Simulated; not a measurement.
The cell is Hg3AsS4Cl (P6_3mc) from a database structure; cell and atoms were relaxed with r2SCAN+rVV10. It is hexagonal, P6_3mc (No. 186); conventional cell a = 7.485 Å, c = 8.936 Å, 24.09 Å³ an atom. Around Hg lie 3 S at 2.46–2.54 Å and 2 Cl at 2.95–3.29 Å; around As lie 3 S at 2.28 Å; around S lie 3 Hg at 2.46 Å; around S lie 1 As at 2.28 Å and 2 Hg at 2.54 Å; around Cl lie 6 Hg at 2.95–3.29 Å.

```cif
data_structure
_symmetry_space_group_name_H-M 'P6_3mc'
_symmetry_Int_Tables_number 186
_cell_length_a 7.4852
_cell_length_b 7.4852
_cell_length_c 8.9362
_cell_angle_alpha 90.000
_cell_angle_beta 90.000
_cell_angle_gamma 120.000
_cell_volume 433.60
loop_
_atom_site_label
_atom_site_type_symbol
_atom_site_symmetry_multiplicity
_atom_site_Wyckoff_symbol
_atom_site_fract_x
_atom_site_fract_y
_atom_site_fract_z
_atom_site_occupancy
Hg1 Hg 6 c 0.49624 0.99248 0.24647 1
As1 As 2 a 0.00000 0.00000 0.22500 1
S1 S 2 b 0.33333 0.66667 0.10509 1
S2 S 6 c 0.70372 0.85186 0.86321 1
Cl1 Cl 2 b 0.66667 0.33333 0.02817 1
```

3 runs of a plane-wave code on this cell differ in the functional (and in the settings that go with it). Levels are in eV from each run's valence top; v1 is the last filled band, c1 the first empty one.

Run A, mean stress +0.7 GPa (compression positive):
```tsv
point	v2	v1	c1	c2
Γ	-0.57	-0.42	2.99	3.63
M	-0.84	-0.03	3.78	3.98
K	-1.06	0.00	4.14	4.14
```

Run B, mean stress +0.9 GPa (compression positive):
```tsv
point	v2	v1	c1	c2
Γ	-0.57	-0.41	2.32	2.93
M	-0.83	-0.03	3.08	3.28
K	-1.04	0.00	3.43	3.43
```

Run C, mean stress +1.0 GPa (compression positive):
```tsv
point	v2	v1	c1	c2
Γ	-0.51	-0.39	1.75	2.30
M	-0.75	-0.03	2.47	2.64
K	-0.94	0.00	2.79	2.79
```

Task: Match the runs to r2SCAN, HSE06, PBE0.

Result: A is PBE0, B is HSE06, C is r2SCAN. In order of the gap: r2SCAN 1.69, HSE06 2.26, PBE0 2.92 eV.

The values are computed, spin-unpolarised, and not measurements.

Spin-orbit coupling is left out; in compounds of Pb, Bi, Tl or Hg it can lower a gap by up to about 1 eV, split its edges or invert the bands.

The stress of a hybrid is loosely converged in these runs.

The meshes of the hybrids are coarse, so their gaps aren't converged to the digits shown.

Run times: 6 timed runs behind this (inputs of 18 atoms) took 10 to 84 s of wall time each (median 35 s), on one NVIDIA H100 GPU, with 4 threads of AMD EPYC 7R13 (Zen 3). Among them: r2SCAN single point, 10 s; PBE band structure, 13 s; r2SCAN+rVV10 relaxation, 34 s; PBE0 single point, 75 s; HSE06 single point, 84 s. This isn't a like-for-like benchmark. The hosts were shared, so the times are rough. The program was a development build.
